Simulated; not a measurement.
K2S:

```
CELL_PARAMETERS angstrom
0.00000 3.70694 3.70694
3.70694 0.00000 3.70694
3.70694 3.70694 0.00000
ATOMIC_POSITIONS crystal
K 0.25000 0.25000 0.25000
K 0.75000 0.75000 0.75000
S 0.00000 0.00000 0.00000
```

The cell is a database's computed one.

Base run:

- Program: an electronic-structure code
- Functional: r2SCAN
- Potentials or basis: built-in PAW
- Cutoff: 500 eV (not typed: the program's choice for these potentials)
- k mesh: 6 × 6 × 6
- Occupations: fermi-dirac, width 0.05 eV
- Spin: no spin polarisation

Its results: band gap on the k mesh 2.75 eV, indirect (least direct gap 2.94 eV); pressure -0.1 GPa.

Problem. The run is repeated on the same cell with these changes: functional from r2SCAN to LDA; cutoff from 500 eV (not typed: the program's choice for these potentials) to 420 eV (not typed: the program's choice for these potentials). What comes out?

Solution. Band gap on the k mesh 2.10 eV, indirect (least direct gap 2.30 eV); pressure -1.8 GPa.

r2SCAN gives the wider gap, since meta-GGAs in the generalised Kohn-Sham scheme recover part of the derivative discontinuity.

Caveats: the PAW data sets come from PBE, with cores solved anew for the run's functional, which leaves a small shift of forces and pressure.

Wall-clock times with 3 atoms in the input: r2SCAN band structure, 5 s on 2 threads of Intel Xeon Platinum 8488C (Sapphire Rapids); LDA band structure, 7.5 s on one thread of Intel Xeon at 2.3 GHz. Each time covers all that its run computed. The hosts were shared, so the times are rough. The program was a development build.
